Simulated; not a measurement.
HfSeS:

```xyz
3
Lattice="3.7020 0.0000 0.0000 -1.8510 3.2061 0.0000 0.0000 0.0000 6.2832" Properties=species:S:1:pos:R:3 pbc="T T T"
Hf    0.0000    0.0000    6.2085
Se    0.0000    2.1374    1.5236
S     1.8510    1.0687    4.8342
```

The cell comes from a database or a generator and needn't be the stable form of this composition.

Base run:

| Quantity | Value |
| --- | --- |
| Program | unnamed code |
| Functional | PBE0 |
| Potentials or basis | built-in PAW |
| Cutoff | 420 eV (not typed: the program's choice for these potentials) |
| k mesh | 6 × 6 × 4 |
| Occupations | fermi-dirac, width 0.05 eV |
| Spin | no spin polarisation |

Its results: band gap on the k mesh 2.18 eV, indirect (least direct gap 3.14 eV); pressure 1.0 GPa; largest force 0.101 eV/Å.

Q: The run is repeated on the same cell with these changes: functional from PBE0 to HSE06. What comes out?

A: Band gap on the k mesh 1.52 eV, indirect (least direct gap 2.47 eV); pressure 1.0 GPa; largest force 0.095 eV/Å.

Caveats: spin-orbit coupling is left out, which moves the levels of the heavy elements; this functional lacks dispersion, which binds the layers, so the pressure and a relaxed spacing across them are unreliable; the PAW data sets come from PBE, with cores solved anew for the run's functional, which leaves a small shift of forces and pressure; the thresholds are loose for stress.

Wall times with 3 atoms in the input: PBE0 band structure, 91 s; HSE06 band structure, 95 s. They ran on one NVIDIA H100 GPU, with 2 threads of AMD EPYC 7R13 (Zen 3). Each time covers all that its run computed. The hosts were shared with other jobs. The program was a development build.
